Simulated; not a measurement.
**LiC under changes of volume**

One of the cells (11.985 Å³/atom); the others are scaled copies at fixed shape and fractional positions:

```
C Li
1.0
    -1.82600    2.41560    2.71720
     1.82600   -2.41560    2.71720
     1.82600    2.41560   -2.71720
C Li
2 2
Direct
  0.87310 0.00000 0.87310
  0.12690 0.00000 0.12690
  0.26400 0.76400 0.50000
  0.73600 0.23600 0.50000
```

| Property | Result |
| --- | --- |
| Program | unnamed code |
| Functional | PBE |
| Potentials or basis | built-in PAW |
| Cutoff | 420 eV (not typed: the program's choice for these potentials) |
| k mesh | 9 × 9 × 9 |
| Occupations | fermi-dirac, width 0.05 eV |
| Spin | no spin polarisation |

```csv
volume (Å³/atom),energy over the lowest point (meV/atom),pressure (GPa),gap on the mesh (eV),largest force (eV/Å)
11.266,27.94,8.6,3.58,5.002
11.506,16.74,6.4,3.57,4.199
11.746,8.59,4.5,3.56,3.444
11.985,?,?,?,?
12.225,0.45,1.1,3.54,2.065
12.465,0.00,-0.4,3.53,1.434
12.704,1.69,-1.8,3.52,0.840
```

What does the run at 11.985 Å³/atom give?

Energy over the lowest point 3.25 meV/atom; pressure 2.7 GPa; gap on the mesh 3.55 eV; largest force 2.734 eV/Å.

Worked out: A Birch-Murnaghan fit of order 3 (a polynomial in V^(-2/3)) to the other rows has its minimum at 12.39 Å³/atom with B0 = V·E''(V) = 76 GPa and B' = 3.5 at fixed shape and positions, which overstates the stiffness. It gives 3.25 meV/atom at 11.985 Å³/atom, against the run's 3.25, and -dE/dV = 2.7 GPa, against 2.7. 

Energies are extrapolated to zero smearing.

Caveats: odd divisions of the mesh miss points on the zone boundary, where band edges often lie, so the gap on the mesh can be too wide; forces of over 1 eV/Å show positions far from the minimum, so gaps and moduli don't describe the material at rest (some runs).

A mesh can miss the band edges.

Cost: 7 timed runs behind this (PBE single point; inputs of 4 atoms) took 2.9 to 4.3 s of wall time each (median 3.4 s), on 2 threads of Arm Neoverse N1. Launch command: `dft run input.yaml --threads 2 --pin off --max-ram 5120MiB --backend cpu --events-out ev --progress --plain --runs-dir out`. The hosts were shared, and the program was a development build.
